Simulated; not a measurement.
SiC₂N₄: which input changes reach the field gradients?

Cell: a Materials Project structure (computed, not necessarily an observed phase), atoms as given.

```cif
data_SiC2N4
_symmetry_space_group_name_H-M 'Pn-3m:1'
_symmetry_Int_Tables_number 224
_cell_length_a 6.6844
_cell_length_b 6.6844
_cell_length_c 6.6844
_cell_angle_alpha 90.000
_cell_angle_beta 90.000
_cell_angle_gamma 90.000
loop_
_atom_site_label
_atom_site_type_symbol
_atom_site_symmetry_multiplicity
_atom_site_Wyckoff_symbol
_atom_site_fract_x
_atom_site_fract_y
_atom_site_fract_z
Si Si 2 a 0.5000 0.5000 0.5000
C C 4 c 0.7500 0.2500 0.2500
N N 8 e 0.1455 0.8545 0.1455
```

One atom of each set is listed.

Reference run. Method: Kohn–Sham DFT, PBE, plane waves and PAW, scalar-relativistic, 420 eV cutoff, Γ-centred 4×4×4 k-points, Fermi–Dirac smearing 0.02 eV.

It gives V_zz (10²¹ V/m²) N 4.36 (η 0.00), C -2.61 (η 0.00), among others. Each of these runs changes the input as listed (caps on SCF iterations aside):

A. magnetization: not typed → {spin_polarized: true}
B. basis.ecutwfc: not typed → 29.4 Ry

(1) How does each run end, and how far do the gradients move?

Answers

(1) 

```tsv
run	N V_zz (η)	C V_zz (η)	largest change of a gradient tensor, all atoms	note
A	4.36 (0.00)	-2.61 (0.00)	0.00	converged
B	4.36 (0.00)	-2.59 (0.00)	0.02	converged; cutoff below the recommended one
```

Run B moves them most, on C (V_zz from -2.61 to -2.59).

Timing: 3 timed runs behind this (inputs of 14 atoms) took 10 to 16 s of wall time each, on one thread of Arm Neoverse V2. Launch command: `dft run input.yaml --threads 1 --pin off --max-ram 2560MiB --backend cpu --events-out ev --progress --plain --runs-dir out`. The hosts were shared with other jobs. The program was a development build.
